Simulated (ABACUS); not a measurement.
## HfS2: equation of state with PBEsol

Crystal: HfS2.

```
Hf S
1.0
     3.63966    0.00000    0.00000
    -1.81983    3.15204    0.00000
     0.00000    0.00000    6.05556
Hf S
1 2
Cartesian
  0.0000 0.0000 0.0000
  0.0000 2.1014 1.4294
  1.8198 1.0507 4.6262
```

The cell is a database's computed one.

```json
{
  "Program": "ABACUS 3.10.1",
  "Task": "equation of state",
  "Functional": "PBEsol",
  "Potentials or basis": "PseudoDojo NC SR 0.4.1 PBEsol standard",
  "Cutoff": "789 eV",
  "Density cutoff": "3157 eV",
  "Basis": "plane waves",
  "k mesh": "8 × 8 × 5",
  "Occupations": "fermi-dirac, width 0.05 eV",
  "Spin": "no spin polarisation"
}
```

- Equilibrium volume: 22.76 Å³/atom
- Bulk modulus at fixed shape and positions: 98 GPa
- Pressure derivative of the bulk modulus: 4.1

Energy against volume, from the lowest point:
```csv
volume (Å³/atom),energy (meV/atom)
21.768,14.20
22.231,3.86
22.694,0.00
23.157,1.98
23.620,9.24
24.084,21.25
24.547,37.56
```

All runs of the series together: 110 s on 4 threads of Intel(R) Xeon(R) Platinum 8259CL CPU @ 2.50GHz (Skylake/Cascade Lake), on a shared host.

Caveat: the cell was scaled at fixed shape and fractional positions, which overstates the stiffness of a crystal with free parameters, most of all of layers and chains; this functional lacks dispersion, which binds the layers, so the pressure and a relaxed spacing across them are unreliable. The run has no spin-orbit coupling, so splittings on Hf are missing.
